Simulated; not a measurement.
The system is CdSe (Cadmoselite).

```
CELL_PARAMETERS angstrom
4.30000 0.00000 0.00000
-2.15000 3.72391 0.00000
0.00000 0.00000 7.02000
ATOMIC_POSITIONS crystal
Cd 0.66667 0.33333 0.50000
Cd 0.33333 0.66667 0.00000
Se 0.66667 0.33333 0.88500
Se 0.33333 0.66667 0.38500
```

Program: an electronic-structure code. Alike in all runs: task band structure; potentials or basis all-electron LAPW, scalar-relativistic; no spin polarisation; cell as given; k mesh 7 × 7 × 4; cutoff (eV) 257; smearing fermi-dirac 0.05 eV; basis error allowed 0.002 eV/atom.

**Question.** Order these runs on this cell by their band gap on the k mesh, lowest first.
A. level PBEsol
B. level r2SCAN
C. level LDA

**Answer.** C (0.43 eV), A (0.58 eV), B (1.20 eV).

Timing: 3 timed runs behind this (inputs of 4 atoms) took 66 to 80 s of wall time each, on 2 threads of Intel Xeon at 2.5 GHz (Skylake/Cascade Lake). The hosts were shared, so the times are rough. The program was a development build.
